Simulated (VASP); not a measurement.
## PtS: band structure with TB-mBJ

PtS:

```
Pt S
1.0
     3.49446    0.00000    0.00000
     0.00000    3.49446    0.00000
     0.00000    0.00000    6.11629
Pt S
2 2
Direct
  0.00000 0.50000 0.00000
  0.50000 0.00000 0.50000
  0.00000 0.00000 0.25000
  0.00000 0.00000 0.75000
```

The cell comes from a database or a generator and needn't be the stable form of this composition.

* Program: VASP 6.6.1
* Task: band structure
* Functional: TB-mBJ
* Potentials or basis: VASP PAW PBE potentials, release 64 (Pt, S)
* Cutoff: 520 eV
* k mesh: 8 × 8 × 6
* Occupations: gaussian, width 0.02 eV
* Spin: no spin polarisation
* Ladder: gaps
* Further INCAR settings: ALGO = Normal; EDIFF = 1e-06

The band gap on the k mesh is 0.79 eV, direct and the band gap along the path is 0.79 eV, direct.

Levels at the corners of the path, in eV from the valence-band top:
| point | band 13 | band 14 | band 15 | band 16 | band 17 | band 18 | band 19 | band 20 |
| --- | --- | --- | --- | --- | --- | --- | --- | --- |
| Γ | -2.06 | -1.76 | -1.75 | -1.74 | 3.58 | 3.58 | 4.16 | 6.06 |
| X | -2.04 | -1.02 | -0.56 | -0.41 | 2.07 | 2.85 | 3.04 | 5.67 |
| X | -2.04 | -1.02 | -0.56 | -0.41 | 2.07 | 2.85 | 3.04 | 5.67 |
| M | -2.34 | -1.84 | 0.00 | 0.00 | 0.79 | 2.13 | 4.51 | 6.38 |
| M | -2.34 | -1.84 | 0.00 | 0.00 | 0.79 | 2.13 | 4.51 | 6.38 |
| Γ | -2.06 | -1.76 | -1.75 | -1.74 | 3.58 | 3.58 | 4.16 | 6.06 |
| Γ | -2.06 | -1.76 | -1.75 | -1.74 | 3.58 | 3.58 | 4.16 | 6.06 |
| Z | -1.91 | -1.91 | -0.50 | -0.50 | 1.81 | 1.81 | 6.19 | 6.19 |
| Z | -1.91 | -1.91 | -0.50 | -0.50 | 1.81 | 1.81 | 6.19 | 6.19 |
| R | -2.29 | -1.82 | -1.68 | -0.49 | 2.38 | 3.61 | 4.40 | 6.08 |
| R | -2.29 | -1.82 | -1.68 | -0.49 | 2.38 | 3.61 | 4.40 | 6.08 |
| A | -1.21 | -1.21 | -0.20 | -0.20 | 2.01 | 2.01 | 4.08 | 4.08 |
| A | -1.21 | -1.21 | -0.20 | -0.20 | 2.01 | 2.01 | 4.08 | 4.08 |
| Z | -1.91 | -1.91 | -0.50 | -0.50 | 1.81 | 1.81 | 6.19 | 6.19 |
| X | -2.04 | -1.02 | -0.56 | -0.41 | 2.07 | 2.85 | 3.04 | 5.67 |
| R | -2.29 | -1.82 | -1.68 | -0.49 | 2.38 | 3.61 | 4.40 | 6.08 |
| M | -2.34 | -1.84 | 0.00 | 0.00 | 0.79 | 2.13 | 4.51 | 6.38 |
| A | -1.21 | -1.21 | -0.20 | -0.20 | 2.01 | 2.01 | 4.08 | 4.08 |

Run time: 3.2 min on 1 thread of Intel(R) Xeon(R) 6975P-C (Granite Rapids) (shared host), peak memory 0.28 GiB.

Caveat: spin-orbit coupling is left out, which moves the levels of the heavy elements.
